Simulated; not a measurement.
Crystal: LaSi3Ir.

```
Ir La Si
1.0
    -2.13900    2.13900    4.91500
     2.13900   -2.13900    4.91500
     2.13900    2.13900   -4.91500
Ir La Si
1 1 3
Direct
  0.65530 0.65530 0.00000
  0.00000 0.00000 0.00000
  0.41120 0.41120 0.00000
  0.26150 0.76150 0.50000
  0.76150 0.26150 0.50000
```

```yaml
Program: an electronic-structure code
Task: relaxation of cell and atoms
Functional: LDA
Potentials_or_basis: built-in PAW
Cutoff: "420 eV (not typed: the program's choice for these potentials)"
k_mesh: 9 × 9 × 9
Occupations: fermi-dirac, width 0.05 eV
Spin: no spin polarisation
```

At the start: volume 17.99 Å³/atom.

How do energy, volume and symmetry change on relaxing?

It ends after 6 steps and the volume is 17.47 Å³/atom (-2.9 %); space group I4mm (No. 107, to 0.05 Å).

Step by step:
| step | energy change (eV) | largest force (eV/Å) | volume (Å³) |
| --- | --- | --- | --- |
| 1 | 0.0000 | 0.2980 | 89.95 |
| 2 | -0.0317 | 0.1425 | 86.38 |
| 3 | -0.0376 | 0.0557 | 87.35 |
| 4 | -0.0378 | 0.0254 | 87.39 |
| 5 | -0.0379 | 0.0043 | 87.36 |
| 6 | -0.0374 | 0.0042 | 87.36 |

Final structure:
```
Ir La Si
1.0
    -2.11594    2.11594    4.87783
     2.11594   -2.11594    4.87783
     2.11594    2.11594   -4.87783
Ir La Si
1 1 3
Direct
  0.65366 0.65366 0.00000
  0.99883 0.99883 0.00000
  0.41246 0.41246 0.00000
  0.26228 0.76228 0.50000
  0.76228 0.26228 0.50000
```

Caveat: the plane-wave basis is chosen anew once the cell has moved, so the energies of steps on either side of that aren't comparable; the PAW data sets come from PBE, with cores solved anew for the run's functional, which leaves a small shift of forces and pressure.

Timing: the LDA cell relaxation behind this (5 atoms in its input) took 32 s of wall time on 2 threads of Intel Xeon 6975P-C (Granite Rapids), with a peak memory of 0.54 GiB. Launch command: `dft run input.yaml --threads 2 --pin off --max-ram 5632MiB --backend cpu --events-out ev --progress --plain --runs-dir out`. The host was shared with other jobs. The program was a development build.
